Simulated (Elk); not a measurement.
Run on TiS: DFT, PBE, all-electron APW+lo, Dirac cores, scalar-relativistic bands (Elk 11.2.3 with local patches).

The cell is Materials Project entry mp-1018028, used as a structure alone.

Command: `OMP_NUM_THREADS=2 elk` It took 7.2 min on 2 threads of Arm Neoverse V2 (shared host), peak memory 0.26 GiB.

```
tasks
  0

xctype
  20

rgkmax
  7.0

gmaxvr
  12.0

lmaxapw
  8

lmaxo
  6

lmaxi
  3

nrmtscf
  1.5

nempty
  5

epspot
  1e-06

epsengy
  1e-05

maxscl
  120

lradstp
  4

swidth
  0.003

sppath
  './'

avec
  -9.26108696918 5.34689105465 6.07936631381
  9.26108696918 -5.34689105465 6.07936631381
  3.08702898973 5.34689105465 -6.07936631381

atoms
  2
  'Ti.in'
  4
  0.666666667000 0.333333333000 0.000000000000   0.000 0.000 0.000
  0.166666667000 0.833333333000 0.000000000000   0.000 0.000 0.000
  0.166666667000 0.333333333000 0.500000000000   0.000 0.000 0.000
  0.666666667000 0.833333333000 0.500000000000   0.000 0.000 0.000
  'S.in'
  4
  0.250000000000 0.250000000000 0.000000000000   0.000 0.000 0.000
  0.750000000000 0.750000000000 0.000000000000   0.000 0.000 0.000
  0.750000000000 0.250000000000 0.500000000000   0.000 0.000 0.000
  0.250000000000 0.750000000000 0.500000000000   0.000 0.000 0.000

ngridk
  8 8 8
```

Muffin-tin radii in the species files: Ti 2.32, S 2.12 bohr.

INFO.OUT (atomic units):

```
┌─────────────────────────┐
│ Elk code version 11.2.3 │
└─────────────────────────┘
All units are atomic (Hartree, Bohr, etc.)
┌─────────────────────────────────────────────────┐
│ Ground-state run starting from atomic densities │
└─────────────────────────────────────────────────┘
Lattice vectors :
  -9.261086969       5.346891055       6.079366314
   9.261086969      -5.346891055       6.079366314
   3.087028990       5.346891055      -6.079366314
Reciprocal lattice vectors :
 -0.7019145772E-17  0.5875550150      0.5167631775
  0.5088375691      0.2937775075      0.5167631775
  0.5088375691      0.8813325224     -0.2329370140E-16
Unit cell volume      :    802.7685370
Brillouin zone volume :   0.3089934421
Muffin-tin inner radius fraction :   0.1000000000E-01
Nuclei treated as point charges
Species : 1 (Ti)
 parameters loaded from : Ti.in
 name : titanium
 nuclear charge    :   -22.00000000
 electronic charge :    22.00000000
 atomic mass :    87256.20317
 muffin-tin radius :    2.320000000
 number of radial points in muffin-tin :    749
 inner part over the whole radius :   0.9271053964E-02
 number on inner part of muffin-tin    :    529
 approximate nuclear radius :   0.6805665174E-04
 number of mesh points to nuclear radius :    258
 atomic positions (lattice), magnetic fields (Cartesian) :
  1 :   0.00000000  0.00000000  0.00000000    0.00000000  0.00000000  0.00000000
  2 :   0.50000000  0.50000000  0.00000000    0.00000000  0.00000000  0.00000000
  3 :   0.50000000  0.00000000  0.50000000    0.00000000  0.00000000  0.00000000
  4 :   0.00000000  0.50000000  0.50000000    0.00000000  0.00000000  0.00000000
Species : 2 (S)
 parameters loaded from : S.in
 name : sulphur
 nuclear charge    :   -16.00000000
 electronic charge :    16.00000000
 atomic mass :    58450.91931
 muffin-tin radius :    2.120000000
 number of radial points in muffin-tin :    597
 inner part over the whole radius :   0.9793217851E-02
 number on inner part of muffin-tin    :    421
 approximate nuclear radius :   0.6195814986E-04
 number of mesh points to nuclear radius :    200
 atomic positions (lattice), magnetic fields (Cartesian) :
  1 :   0.58333333  0.91666667  0.00000000    0.00000000  0.00000000  0.00000000
  2 :   0.08333333  0.41666667  0.00000000    0.00000000  0.00000000  0.00000000
  3 :   0.08333333  0.91666667  0.50000000    0.00000000  0.00000000  0.00000000
  4 :   0.58333333  0.41666667  0.50000000    0.00000000  0.00000000  0.00000000
Total number of atoms per unit cell :    8
Total muffin-tin volume :    368.8698250
 ratio of muffin-tin to unit cell volume :   0.4594971127
Spin treatment :
 spin-unpolarised
Number of Bravais lattice symmetries :    8
Number of crystal symmetries         :   16
Crystal has no inversion symmetry
Complex Hermitian eigensolver will be used
k-point grid :      8     8     8
k-point offset :    0.000000000       0.000000000       0.000000000
k-point set is reduced with full crystal symmetry group
Total number of k-points :      164
Muffin-tin radius times maximum |G+k| :    7.000000000
 using average radius
Maximum |G+k| for APW functions       :    3.153153153
Maximum (1/2)|G+k|²                   :    4.971187404
Maximum |G| for potential and density :    12.00000000
Constant for pseudocharge density :    7
 order of it for each species :   14  14
 order of it for pair densities of each species (exact exchange by exxq0 0: 14) :   11   8
Radial integration step length :    4
G-vector grid sizes :     48    48    35
Number of G-vectors :    23481
Maximum angular momentum used for
 APW functions            :    8
 outer part of muffin-tin :    6
 inner part of muffin-tin :    3
Total nuclear charge    :   -152.0000000
Total core charge       :    80.00000000
Total valence charge    :    72.00000000
Total excess charge     :    0.000000000
Total electronic charge :    152.0000000
Effective Wigner radius, rₛ :    1.080320744
Number of empty states         :     40
Total number of valence states :     77
Total number of core states    :     80
Third-order local-orbitals added for an l without core states : T
Total number of local-orbitals :    132
Exchange-correlation functional :     20     0     0
 Perdew-Burke-Ernzerhof, Phys. Rev. Lett. 77, 3865 (1996)
 gradient requirement :    1
 generalised gradient approximation (GGA)
Smearing type :    3
 Fermi-Dirac
Smearing width :   0.3000000000E-02
Effective electronic temperature (K) :    947.3250744
Mixing type :    3
 Broyden mixing, J. Phys. A: Math. Gen. 17, L317 (1984)
Kohn-Sham potential initialised from atomic data
┌──────────────────────────────┐
│ Self-consistent loop started │
└──────────────────────────────┘
┌─────────────────┐
│ Loop number : 1 │
└─────────────────┘
Energies :
 Fermi                       :     0.24992508150569
 sum of occupied eigenvalues :     -2890.3492853556
 electron kinetic            :      5045.9912129315
 core electron kinetic       :      4724.4896121517
 Coulomb                     :     -9789.1411160109
 Coulomb potential           :     -7578.7403836986
 nuclear-nuclear             :     -893.91153120357
 electron-nuclear            :     -10238.003750679
 Hartree                     :      1342.7741658717
 Madelung                    :     -5999.7709241616
 xc potential                :     -357.60011458852
 exchange                    :     -264.78359656557
 correlation                 :     -6.4677426272864
 electron entropic           :    -0.11852145900030E-02
 total energy                :     -5014.4024274868
[... lines left out ...]
 electron entropic           :    -0.11930109335281E-02
 total energy                :     -5014.9292579045
Density of states at Fermi energy :    37.36168292
 (states/Hartree/unit cell)
Estimated indirect band gap :   0.6700547800E-03
 from k-point 149 to k-point 160
Estimated direct band gap   :   0.5645234614E-02
 at k-point 160
Charges :
 core                        :    80.00000000
 valence                     :    72.00000000
 interstitial                :    13.71589934
 muffin-tins (core leakage)
  species : 1 (Ti)
   atom 1                    :    20.04619292     ( -0.7500152730E-06)
   atom 2                    :    20.04619292     ( -0.7500152730E-06)
   atom 3                    :    20.04619292     ( -0.7500152730E-06)
   atom 4                    :    20.04619292     ( -0.7500152730E-06)
  species : 2 (S)
   atom 1                    :    14.52483224     (  0.1212127070E-03)
   atom 2                    :    14.52483224     (  0.1212127070E-03)
   atom 3                    :    14.52483224     (  0.1212127070E-03)
   atom 4                    :    14.52483224     (  0.1212127070E-03)
 total in muffin-tins        :    138.2841007
 total calculated charge     :    151.9971631
 total charge                :    152.0000000
 error                       :   0.2836861060E-02
RMS change in Kohn-Sham potential (target) :   0.3727471429     (  0.1000000000E-05)
Absolute change in total energy (target)   :   0.5268304177     (  0.1000000000E-04)
[... loops left out ...]
┌──────────────────┐
│ Loop number : 16 │
└──────────────────┘
Energies :
 Fermi                       :     0.35520491177266
 sum of occupied eigenvalues :     -2874.3765761079
 electron kinetic            :      5051.8437935326
 core electron kinetic       :      4723.3191036392
 Coulomb                     :     -9792.6099799256
 Coulomb potential           :     -7574.4216158918
 nuclear-nuclear             :     -893.91153120357
 electron-nuclear            :     -10249.403898784
 Hartree                     :      1350.7054500621
 Madelung                    :     -6005.3991719797
 xc potential                :     -351.79875374863
 exchange                    :     -265.25394805513
 correlation                 :     -6.4652210193102
 electron entropic           :    -0.14743843933948E-02
 total energy                :     -5012.4868298519
Density of states at Fermi energy :    44.97928079
 (states/Hartree/unit cell)
Estimated indirect band gap :   0.1270682566E-02
 from k-point 162 to k-point 126
Estimated direct band gap   :   0.5450163112E-02
 at k-point 126
Charges :
 core                        :    80.00000000
 valence                     :    72.00000000
 interstitial                :    13.26276844
 muffin-tins (core leakage)
  species : 1 (Ti)
   atom 1                    :    20.24690861     ( -0.7500474055E-06)
   atom 2                    :    20.24690861     ( -0.7500474055E-06)
   atom 3                    :    20.24690861     ( -0.7500474055E-06)
   atom 4                    :    20.24690861     ( -0.7500474055E-06)
  species : 2 (S)
   atom 1                    :    14.43739928     (  0.1198907255E-03)
   atom 2                    :    14.43739928     (  0.1198907255E-03)
   atom 3                    :    14.43739928     (  0.1198907255E-03)
   atom 4                    :    14.43739928     (  0.1198907255E-03)
 total in muffin-tins        :    138.7372316
 total calculated charge     :    151.9970108
 total charge                :    152.0000000
 error                       :   0.2989166630E-02
RMS change in Kohn-Sham potential (target) :   0.1384184482E-07 (  0.1000000000E-05)
Absolute change in total energy (target)   :   0.7298869605E-05 (  0.1000000000E-04)
Convergence targets achieved
┌──────────────────┐
│ Loop number : 17 │
└──────────────────┘
Energies :
 Fermi                       :     0.35520491513371
 sum of occupied eigenvalues :     -2874.3765758369
 electron kinetic            :      5051.8437934754
 core electron kinetic       :      4723.3191035275
 Coulomb                     :     -9792.6099795670
 Coulomb potential           :     -7574.4216154974
 nuclear-nuclear             :     -893.91153120357
 electron-nuclear            :     -10249.403898520
 Hartree                     :      1350.7054501562
 Madelung                    :     -6005.3991718183
 xc potential                :     -351.79875381489
 exchange                    :     -265.25394806277
 correlation                 :     -6.4652210153693
 electron entropic           :    -0.14743843339084E-02
 total energy                :     -5012.4868295541
Density of states at Fermi energy :    44.97927886
 (states/Hartree/unit cell)
Estimated indirect band gap :   0.1270682318E-02
 from k-point 162 to k-point 126
Estimated direct band gap   :   0.5450163358E-02
 at k-point 126
Charges :
 core                        :    80.00000000
 valence                     :    72.00000000
 interstitial                :    13.26276835
 muffin-tins (core leakage)
  species : 1 (Ti)
   atom 1                    :    20.24690862     ( -0.7500470982E-06)
   atom 2                    :    20.24690862     ( -0.7500470982E-06)
   atom 3                    :    20.24690862     ( -0.7500470982E-06)
   atom 4                    :    20.24690862     ( -0.7500470982E-06)
  species : 2 (S)
   atom 1                    :    14.43739929     (  0.1198907233E-03)
   atom 2                    :    14.43739929     (  0.1198907233E-03)
   atom 3                    :    14.43739929     (  0.1198907233E-03)
   atom 4                    :    14.43739929     (  0.1198907233E-03)
 total in muffin-tins        :    138.7372316
 total calculated charge     :    151.9970108
 total charge                :    152.0000000
 error                       :   0.2989167114E-02
┌──────────────────────────────┐
│ Self-consistent loop stopped │
└──────────────────────────────┘
Wrote STATE.OUT
```

EVALCORE.OUT:

```
Species :    1 (Ti), atom :    1
 n =  1, l =  0, k =  1 :   -178.3487146    
 n =  2, l =  0, k =  1 :   -19.18076409    
 n =  2, l =  1, k =  1 :   -15.91623794    
 n =  2, l =  1, k =  2 :   -15.70411332    
Species :    1 (Ti), atom :    2
 n =  1, l =  0, k =  1 :   -178.3487146    
 n =  2, l =  0, k =  1 :   -19.18076409    
 n =  2, l =  1, k =  1 :   -15.91623794    
 n =  2, l =  1, k =  2 :   -15.70411332    
Species :    1 (Ti), atom :    3
 n =  1, l =  0, k =  1 :   -178.3487146    
 n =  2, l =  0, k =  1 :   -19.18076409    
 n =  2, l =  1, k =  1 :   -15.91623794    
 n =  2, l =  1, k =  2 :   -15.70411332    
Species :    1 (Ti), atom :    4
 n =  1, l =  0, k =  1 :   -178.3487146    
 n =  2, l =  0, k =  1 :   -19.18076409    
 n =  2, l =  1, k =  1 :   -15.91623794    
 n =  2, l =  1, k =  2 :   -15.70411332    
Species :    2 (S), atom :    1
 n =  1, l =  0, k =  1 :   -87.86404674    
 n =  2, l =  0, k =  1 :   -7.240822515    
 n =  2, l =  1, k =  1 :   -5.242325616    
 n =  2, l =  1, k =  2 :   -5.195966892    
Species :    2 (S), atom :    2
 n =  1, l =  0, k =  1 :   -87.86404674    
 n =  2, l =  0, k =  1 :   -7.240822515    
 n =  2, l =  1, k =  1 :   -5.242325616    
 n =  2, l =  1, k =  2 :   -5.195966892    
Species :    2 (S), atom :    3
 n =  1, l =  0, k =  1 :   -87.86404674    
 n =  2, l =  0, k =  1 :   -7.240822515    
 n =  2, l =  1, k =  1 :   -5.242325616    
 n =  2, l =  1, k =  2 :   -5.195966892    
Species :    2 (S), atom :    4
 n =  1, l =  0, k =  1 :   -87.86404674    
 n =  2, l =  0, k =  1 :   -7.240822515    
 n =  2, l =  1, k =  1 :   -5.242325616    
 n =  2, l =  1, k =  2 :   -5.195966892
```

Next run (hole of 1 electron in 2p3/2 of atom 1 (Ti)), as changes to the input before:

```diff
# blocks are written on one line here
-  2
+  3
+  'Ti_h1.in'
+  1
+  0.666666667000 0.333333333000 0.000000000000   0.000 0.000 0.000
-  4
-  0.666666667000 0.333333333000 0.000000000000   0.000 0.000 0.000
+  3
```

Ti_h1.in (head):

```
 'Ti_h1'    : spsymb
  -22.0000    : spzn
  0.426401E-06    2.3200    49.1981    500    : rminsp, rmt, rmaxsp, nrmt
   9                                        : nstsp
   1   0   1   2.00000  T    : nsp, lsp, ksp, occsp, spcore
   2   0   1   2.00000  T
   2   1   1   2.00000  T
   2   1   2   3.00000  T
   3   0   1   2.00000  F
   3   1   1   2.00000  F
   3   1   2   4.00000  F
   3   2   2   3.00000  F
   4   0   1   2.00000  F
```

Last loop:

```
Loop number : 22
Energies :
 Fermi                       :     0.35358444527820
 sum of occupied eigenvalues :     -2872.6980600075
 electron kinetic            :      5034.9721599019
 core electron kinetic       :      4694.4437254245
 Coulomb                     :     -9760.4949739889
 Coulomb potential           :     -7557.7741090538
 nuclear-nuclear             :     -893.91153120357
 electron-nuclear            :     -10202.134315529
 Hartree                     :      1335.5508727437
 Madelung                    :     -5981.6079194620
 xc potential                :     -349.89611085563
 exchange                    :     -263.81250883509
 correlation                 :     -6.4622230683966
 electron entropic           :    -0.37159338104668E-02
 total energy                :     -4995.8012619242
Density of states at Fermi energy :    128.6650164
 (states/Hartree/unit cell)
Estimated indirect band gap :   0.4771766009E-03
 from k-point 107 to k-point 99
Estimated direct band gap   :   0.3973789238E-02
 at k-point 155
Charges :
 core                        :    79.00000000
 valence                     :    73.00000000
 interstitial                :    13.14023181
 muffin-tins (core leakage)
  species : 1 (Ti_h1)
   atom 1                    :    20.45682739     ( -0.6758838555E-06)
  species : 2 (Ti)
   atom 1                    :    20.24003475     ( -0.7500487200E-06)
   atom 2                    :    20.24308827     ( -0.7500475512E-06)
   atom 3                    :    20.24308827     ( -0.7500475512E-06)
  species : 3 (S)
   atom 1                    :    14.42664317     (  0.1196552702E-03)
   atom 2                    :    14.42664317     (  0.1196552702E-03)
   atom 3                    :    14.41172158     (  0.1193464739E-03)
   atom 4                    :    14.41172158     (  0.1193464739E-03)
 total in muffin-tins        :    138.8597682
 total calculated charge     :    151.9970002
 total charge                :    152.0000000
 error                       :   0.2999788891E-02
Wrote STATE.OUT
```

EVALCORE.OUT:

```
Species :    1 (Ti_h1), atom :    1
 n =  1, l =  0, k =  1 :   -180.4399201    
 n =  2, l =  0, k =  1 :   -20.26955547    
 n =  2, l =  1, k =  1 :   -17.16849639    
 n =  2, l =  1, k =  2 :   -16.94621128    
Species :    2 (Ti), atom :    1
 n =  1, l =  0, k =  1 :   -178.3568135    
 n =  2, l =  0, k =  1 :   -19.18855877    
 n =  2, l =  1, k =  1 :   -15.92406510    
 n =  2, l =  1, k =  2 :   -15.71193830    
Species :    2 (Ti), atom :    2
 n =  1, l =  0, k =  1 :   -178.3565534    
 n =  2, l =  0, k =  1 :   -19.18837733    
 n =  2, l =  1, k =  1 :   -15.92387545    
 n =  2, l =  1, k =  2 :   -15.71174921    
Species :    2 (Ti), atom :    3
 n =  1, l =  0, k =  1 :   -178.3565534    
 n =  2, l =  0, k =  1 :   -19.18837733    
 n =  2, l =  1, k =  1 :   -15.92387545    
 n =  2, l =  1, k =  2 :   -15.71174921    
Species :    3 (S), atom :    1
 n =  1, l =  0, k =  1 :   -87.87221173    
 n =  2, l =  0, k =  1 :   -7.248444180    
 n =  2, l =  1, k =  1 :   -5.250000759    
 n =  2, l =  1, k =  2 :   -5.203639032    
Species :    3 (S), atom :    2
 n =  1, l =  0, k =  1 :   -87.87221173    
 n =  2, l =  0, k =  1 :   -7.248444180    
 n =  2, l =  1, k =  1 :   -5.250000759    
 n =  2, l =  1, k =  2 :   -5.203639032    
Species :    3 (S), atom :    3
 n =  1, l =  0, k =  1 :   -87.87356606    
 n =  2, l =  0, k =  1 :   -7.249143198    
 n =  2, l =  1, k =  1 :   -5.250765184    
 n =  2, l =  1, k =  2 :   -5.204399767    
Species :    3 (S), atom :    4
 n =  1, l =  0, k =  1 :   -87.87356606    
 n =  2, l =  0, k =  1 :   -7.249143198    
 n =  2, l =  1, k =  1 :   -5.250765184    
 n =  2, l =  1, k =  2 :   -5.204399767
```

Elk's basis wasn't converged run by run.
